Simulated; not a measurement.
Calculated with an electronic-structure code: TiPbO3, settings compared

The command:

```bash
dft run input.yaml --threads 1 --pin off --max-ram 2560MiB --backend cpu --events-out ev --progress --plain --runs-dir out
```

input.yaml:

```yaml
crystal:
  lattice:
    - [4.00829296, 4.00829296, 0.0]
    - [4.00829296, -4.00829296, 0.0]
    - [0.0, 0.0, 4.00829296]
  atoms:
    - { symbol: Pb, position: [0.0, 0.0, 0.0] }
    - { symbol: Pb, position: [0.5, 0.5, 0.0] }
    - { symbol: Ti, position: [0.0, 0.5, 0.5] }
    - { symbol: Ti, position: [0.5, 0.0, 0.5] }
    - { symbol: O, position: [0.0, 0.5, 0.0] }
    - { symbol: O, position: [0.5, 0.0, 0.0] }
    - { symbol: O, position: [0.25, 0.25, 0.5] }
    - { symbol: O, position: [0.75, 0.75, 0.5] }
    - { symbol: O, position: [0.25, 0.75, 0.5] }
    - { symbol: O, position: [0.75, 0.25, 0.5] }
  symmetry: { tolerance: 0.0003 }
kpoints:
  mp_grid: { grid: [3, 3, 5], shift: [0, 0, 0] }
magnetization:
  spin_polarized: false
scf:
  occupations: { method: gaussian, width: 0.0719 }
hamiltonian:
  pseudopotentials: { kind: paw }
  xc: pbe
basis:
  ecutwfc: 420
output:
  forces: true
  stress: true
  eigenvalues: true
```

Origin of the cell: a database entry, scaled a little.

Output of this run (shortened):

```
Pseudopotentials: kind: paw
Pseudopotential: Pb, paw, valence charge 14, recommended cutoff 420 eV (normal), Pb.paw
Pseudopotential: Ti, paw, valence charge 12, recommended cutoff 420 eV (normal), Ti.paw
Pseudopotential: O, paw, valence charge 6, recommended cutoff 420 eV (normal), O.paw
Functional definition: PBE
  exchange = pbe_x(kappa = kappa, mu = beta*pi^2/3)
  correlation = pbe_c(beta = beta)
Crystal: 10 atoms, lattice volume = 128.798 Å³
Basis set: ecut = 420 eV, 2497 PW (Γ), exchange–correlation on 80×80×54 points (8 copies of the dense FFT grid, shifted against one another)
Bands: 54, of which v1, the nominal top of the filled ones, is band 44 counted from 1 (43 counted from 0)
Symmetry: 32 space group operations
Space group: Pm-3m (ITA 221), of the structure as read, at distance tolerance 1.5e-3 Å
[… 7 lines left out …]
Initial density: superposition of atomic densities (neutral atoms: chi_scale 0, normalization atom), corrected by the library's trained network
Functional: x = pbe(κ = 0.804, μ = 0.219515), c = pbe(β = 0.066725)
SCF iter   1: F=—  HF=-32224.608335 eV  Δρ=1.11e-3  dr2=1.32e-3
SCF iter   2: F=—  HF=-32224.609082 eV  Δρ=6.22e-4  dr2=5.53e-4
SCF iter   3: F=—  HF=-32224.609250 eV  Δρ=2.94e-4  dr2=8.19e-5
SCF iter   4: F=—  HF=-32224.608427 eV  Δρ=7.06e-5  dr2=6.23e-6
SCF iter   5: F=—  HF=-32224.608427 eV  Δρ=1.43e-5  dr2=1.42e-7
SCF iter   6: F=-32224.608427 eV  HF=-32224.608427 eV  Δρ=4.13e-6  dr2=1.76e-8
SCF 1 converged in 6 iterations: F = -32224.608427 eV  dr2 = 1.76e-8
SCF converged after 6 iterations
Free energy (F): -32224.608427 eV
Harris-Foulkes:  -32224.608427 eV  (|F-HF|=4.02e-9)
Internal energy: -32224.608427 eV  (E = F + TS)
E sigma→0 (E₀):  -32224.608427 eV
Fermi energy:    10.671806 eV
--- Per-component energies (eV) ---
  E_band       = -374.854591
  E_kinetic    = 2158.439437
  E_local      = -5279.285897  (includes V_loc(G=0)·N_el)
  E_nonlocal   = 992.283116
  E_hartree    = 2015.566889
  E_xc         = -1082.836930
  E_vxc        = -1077.799024  (∫ρ·V_xc dr)
  E_paw        = -23838.768732  (= ΣΔE_a)
  E_vpaw       = -1199.635498  (= ΣTr[D̂ρ^β])
  E_aug_tail   = 0.014520  (compensation charges beyond the density's cutoff)
  E_ewald      = -7190.020829
  E_smearing   = -0.000000  (= −TS)
  Σ components = -32224.608427   (vs F -32224.608427, Δ=0.00e0)
--- Forces (eV/Å), atoms counted from 1 ---
  atom   1  Pb     0.000000    -0.000000     0.000000
  atom   2  Pb     0.000000    -0.000000     0.000000
  atom   3  Ti     0.000000    -0.000000     0.000000
  atom   4  Ti    -0.000000    -0.000000     0.000000
  atom   5  O      0.000000     0.000000     0.000000
  atom   6  O      0.000000     0.000000     0.000000
  atom   7  O      0.000000     0.000000     0.000000
  atom   8  O      0.000000     0.000000     0.000000
  atom   9  O      0.000000     0.000000     0.000000
  atom  10  O      0.000000     0.000000     0.000000
  max |Σ_I F_I| component: 0.0 eV/Å
--- Stress (GPa, compression-positive) ---
       -5.131077       0.000000       0.000000
       -0.000000      -5.131077       0.000000
        0.000000       0.000000      -4.991405
  P = ⅓ Tr σ = -5.0845 GPa (-50.845 kbar)
```

The same input was run again with these changes:

1. `magnetization` { spin_polarized: false } → { spin_polarized: true } (starts: random); `hamiltonian.hubbard` default → { sites: [{ species: Ti, l: d, u_eff: 8.0 }], double_counting: amf }; typed moments: Pb1 -2, Pb2 -1, Ti3 0.5, Ti4 -4, O5 4, O6 -2, O7 -1, O8 -1, O9 2, O10 4
2. `hamiltonian.xc` pbe → revpbe; `scf.initial_density.chi_scale` default → 0.1
3. `hamiltonian.pseudopotentials` { kind: paw } → { kind: paw, source: jth }; `scf.mixing.algorithm` default → broyden; `scf.mixing.beta` default → 0.9; `scf.mixing.ndim` default → 4
4. `total_charge` default → 4; `scf.max_iter` default → 75

| run | end | SCF iterations | P (GPa) | max force component (eV/Å) | moment (μB) | ΔE(σ→0) (meV/atom) |
| --- | --- | --- | --- | --- | --- | --- |
| base | converged | 6 | -5.08 | 0.000 | – | 0 |
| 1 | converged | 20 | -5.30 | 0.000 | 0.00 | – |
| 2 | converged | 9 | -2.09 | 0.000 | – | – |
| 3 | converged | 10 | -5.04 | 0.000 | – | – |
| 4 | converged | 11 | – | 0.000 | – | – |

Energies are compared only where functional, datasets, charge and starting cell are the same.

Not properties of the system: run 4 (a charge that the system can't hold).

Caveats of the base run: no spin-orbit coupling, though heavy elements are present.

Run 1: a starting moment was lost.
Run 2: forces of this functional can be a tenth off on datasets made under PBE.
Run 3: the cutoff lies below the datasets' advice.
Run 4: charged cell with a uniform background, whose pressure depends on convention; no moments, though an odd count or open d shells may carry them; the k mesh is coarse if the cell is a metal.

Time of the base run: 4.1 s on 1 thread of Arm Neoverse V1, with other jobs on the host, peak memory 0.39 GiB, from the program's own first density.
